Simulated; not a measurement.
Runs of the program on VSe2. Symmetry: P-3m1, No. 164, trigonal system. The conventional cell has a = 3.355 Å, b = 3.355 Å, c = 6.134 Å, α = 90.00°, β = 90.00°, γ = 120.00°. Around Se (site symmetry 3m) lie 3 V at 2.47 Å. Around V (site symmetry -3m) lie 6 Se at 2.47 Å.

| task | level | spin | cell | k mesh | smearing | points for each segment of the path | gap on the mesh (eV) | pressure (GPa) | moment (μB) | relaxed volume (Å³/atom) | largest force (eV/Å) |
| --- | --- | --- | --- | --- | --- | --- | --- | --- | --- | --- | --- |
| band structure | PBEsol | collinear, ferromagnetic start | as given | 9 × 9 × 5 | fermi-dirac 0.05 eV | 14 | none | -1.6 | 0.61 | - | (a) |
| relaxation of cell and atoms | PBE | collinear, ferromagnetic start | relaxed | 9 × 9 × 5 | fermi-dirac 0.05 eV | - | none | 0.0 | 0.66 | 22.82 | - |
| single point | PBE | collinear, ferromagnetic start | as given | 9 × 9 × 5 | gaussian 0.011 eV | - | none | 2.9 | 0.70 | - | 0.36 |
| band structure | LDA | non-collinear, ferromagnetic start, SOC | as given | 7 × 7 × 4 | fermi-dirac 0.05 eV | 14 | none | -4.6 | 0.47 | - | (b) |
| relaxation of cell and atoms | PBEsol | collinear, ferromagnetic start | relaxed | 9 × 9 × 5 | fermi-dirac 0.05 eV | - | - | 0.0 | 0.20 | (c) | - |
| band structure | PBE | collinear, ferromagnetic start | as given | 9 × 9 × 5 | fermi-dirac 0.05 eV | 14 | none | 2.9 | 0.68 | - | 0.36 |

Alike in all rows: potentials or basis built-in PAW; cutoff (eV) 420.

Fill in the values left out.

(a) 0.13; (b) 0.07; (c) 19.06.

Caveats: this functional lacks dispersion, which binds the layers, so the pressure and a relaxed spacing across them are unreliable (some runs); the PAW data sets come from PBE, with cores solved anew for the run's functional, which leaves a small shift of forces and pressure (some runs); the plane-wave basis is chosen anew once the cell has moved, so the energies of steps on either side of that aren't comparable (some runs); the volume moved by +14 % from the deposited cell, more than functionals usually miss (some runs); the thresholds are loose for stress (some runs); the starting moments weren't kept (some runs).

A k mesh can miss the band edges, and rows without SOC leave out spin-orbit coupling on Se.

A gap of «none» marks a metal or a gap under the smearing width.

Wall times with 3 atoms in the input: PBE single point, 3.9 s; PBE band structure, 6.3 s; PBEsol band structure, 7.4 s; PBEsol cell relaxation, 21 s; LDA band structure with spin-orbit coupling, 36 s; PBE cell relaxation, 39 s. They ran on 2 threads of AMD EPYC 9R14 (Zen 4) or Intel Xeon 6975P-C (Granite Rapids). Launch command: `dft run input.yaml --threads 2 --pin off --max-ram 5632MiB --backend cpu --events-out ev --progress --plain --runs-dir out`. This isn't a like-for-like benchmark. The hosts were shared, and the program was a development build.
